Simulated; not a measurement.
SCF settings and convergence: TiO2

We look at TiO2: an experimental structure (space group I4_1/amd), with 6 atoms per cell. Sizeable forces remain on the atoms, so the positions aren't those of the computed minimum. The computed pressure is over 10 GPa in size, so the cell is far from the computed equilibrium volume. Source: COD entry 2310710; it may be a high-temperature, high-pressure or metastable form.

```
Ti O
1.0
    -1.93600    1.93600    4.80800
     1.93600   -1.93600    4.80800
     1.93600    1.93600   -4.80800
Ti O
2 4
Direct
  0.00000 0.00000 0.00000
  0.75000 0.25000 0.50000
  0.78680 0.78680 0.00000
  0.53680 0.03680 0.50000
  0.96320 0.46320 0.50000
  0.21320 0.21320 0.00000
```

Numbers behind element symbols give the atom's place in this list.

These are results of DFT, r2SCAN, PAW, plane waves, scalar-relativistic, not measurements.

- Plane-wave cutoff: 500 eV
- k-point mesh: 5×5×7 (Γ-centred)
- Occupations: Fermi–Dirac smearing, 0.02 eV
- Valence electrons: 48
- Spin: collinear, starting moments Ti1 1.00, Ti2 1.00 μB

The starting density is a sum of atomic densities. β is the mixing step of the charge; the magnetisation has a step of its own, which the program sets unless it is named.

Gaps of semilocal functionals run low against measured ones. Only one magnetic start was run, with no search, so the state need not be the lowest.

The mesh has less symmetry than the lattice, which lowers the symmetry of the run.

Launched as:
```sh
dft run input.yaml --threads 2 --pin off --max-ram 5120MiB --backend cpu --events-out ev --progress --plain --runs-dir out
```

Machine: 2 threads of Arm Neoverse V2 (shared host).

Each row changes the named settings. The search for lower states is off throughout, and rows that name a mixer don't switch to direct minimisation unless they say so. “A, then B” is a new run with the settings A changed by B. Counts include iterations that the program adds to test a close or to solve more bands, and some failed runs stop two short of their limit.

| settings | iteration limit | outcome | wall time (s) | result against the default run |
| --- | --- | --- | --- | --- |
| default SCF settings | default | converged in 17 iterations | 35 | reference |
| linear mixing, β 0.7, Kerker | 70 | converged in 47 iterations | 69 | the same free energy |
| iteration limit 12 | 12 | not converged after 12 iterations | 22 | cut off early |
| iteration limit 12, then iteration limit raised to 200 | 200 | converged in 17 iterations | 35 | the same free energy |
| cold smearing, width 2.0 eV | 70 | converged in 21 iterations | 45 | free energy shifted by +297 meV/atom, zero-width estimate shifted by +106 meV/atom, so these numbers say nothing of the material, forces change by up to 0.264 eV/Å, pressure -16.0 GPa against -13.2 |
| iteration limit 8 | 8 | not converged after 8 iterations | 16 | cut off early |
| Anderson, β 0.02, history 4, no preconditioner | 70 | converged in 60 iterations | 100 | the same free energy |
| fixed occupations | 70 | input refused | 0.1 | inconsistent input (scf.occupations.method, magnetization): a σ = 0 step fill (method: fixed, or a smearing width below the step floor) with no hard lock on the total moment puts the same N_el/2 bands in each spin channel, [...] |
| fixed occupations, then Fermi–Dirac smearing of 0.1 eV | 70 | converged in 17 iterations | 36 | free energy unchanged, zero-width estimate unchanged |
| Broyden, β 0.3, history 4, no preconditioner | 70 | converged in 20 iterations | 40 | the same free energy |
| one k-point (Gamma), no switch to direct minimisation | 70 | converged in 18 iterations | 6.9 | free energy shifted by +1651 meV/atom, forces change by up to 6.673 eV/Å, pressure 8.0 GPa against -13.2 |
| linear mixing, β 0.1, no preconditioner | 70 | not converged after 70 iterations | 78 | slow |

With the default settings (Broyden mixing, preconditioner Resta) the run converges, non-magnetic, a gap of 2.18 eV on the k-mesh. At the default threshold and band count the same state takes 17 iterations at best (“default SCF settings”) and 60 at worst (“Anderson, β 0.02, history 4, no preconditioner”). 4 of 12 runs gave no result.
